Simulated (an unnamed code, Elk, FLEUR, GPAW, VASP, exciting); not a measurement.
CdTe: 8 runs at one level of theory

```xyz
2
Lattice="0.0000 3.2050 3.2050 3.2050 0.0000 3.2050 3.2050 3.2050 0.0000" Properties=species:S:1:pos:R:3 pbc="T T T"
Te    4.8075    4.8075    4.8075
Cd    0.0000    0.0000    0.0000
```

Alike in all runs: task band structure; functional PBE; k mesh 7 × 7 × 7; occupations fermi-dirac, width 0.05 eV; no spin polarisation; no spin-orbit coupling. Pressure is positive in compression and, in plane waves, holds the error of the finite cutoff, which the unnamed code's Pulay term estimates and takes out. Gaps are the smaller of the mesh's and the band path's.

```csv
program and potentials,plane-wave cutoff (eV),notes,band gap (eV),pressure (GPa)
"unnamed code, SPMS NC",680,18 valence electrons an atom on average; Pulay term of +0.07 GPa included,0.87,4.31
"VASP, PBE PAW files Cd, Te, 520 eV",520,9 valence electrons an atom on average,0.87,4.40
"GPAW, GPAW PAW data sets (gpaw-data 1.2.1)",600,9 valence electrons an atom on average,0.87,3.81
"FLEUR, all-electron, FLAPW",-,-,0.87,-
"Elk, all-electron APW+lo",-,-,0.86,-
"exciting, all-electron LAPW+lo, shipped species files, valence relativity iora*",-,-,0.87,-
"unnamed code, unnamed-code PAW (files of its older set among them)",620,18 valence electrons an atom on average,0.87,4.26
"unnamed code, all-electron LAPW, scalar-relativistic",-,-,0.87,4.26
```

The band gap spans 0.86 (Elk, all-electron APW+lo) to 0.87 eV (VASP, PBE PAW files Cd, Te, 520 eV), with all-electron results at 0.86 to 0.87. The pressure spans 3.81 (GPAW, GPAW PAW data sets (gpaw-data 1.2.1)) to 4.40 GPa (VASP, PBE PAW files Cd, Te, 520 eV), with all-electron results at 4.26. Spin-orbit coupling, left out here, moves the band edges of heavy atoms.

The functional is the same throughout but for its coding, so the spread measures potentials, basis and numerics; runs on potential files found faulty are left out.

The gap of CdTe is practically independent of how the core is treated, so its clear shortfall against experiment belongs to the functional, not to potentials or basis. Semilocal exchange-correlation lacks the derivative discontinuity and places the Cd d shell too high. The resulting overstrong p-d repulsion pushes up the Te p-like valence band maximum and narrows the gap further.

The positive pressure in every run that reports one shows that the cell is smaller than PBE would choose, in line with this functional's usual underbinding. Since the direct gap of CdTe widens under compression, relaxing the cell would probably make the shortfall larger.

Pressure separates the methods more clearly than the gap does. GPAW's 3.81 GPa lies well below the all-electron 4.26 GPa, while VASP, with the same number of valence electrons, lies slightly above it. The size of the valence space alone therefore can't explain the deviation; data-set construction or remaining basis error may contribute.

Wall times with 2 atoms in the input: PBE band structure in the unnamed code (3 runs), 11 to 27 s each on 1 to 2 threads. They ran on various Arm Neoverse and Intel Xeon processors. The hosts were shared, and the unnamed code was a development build.
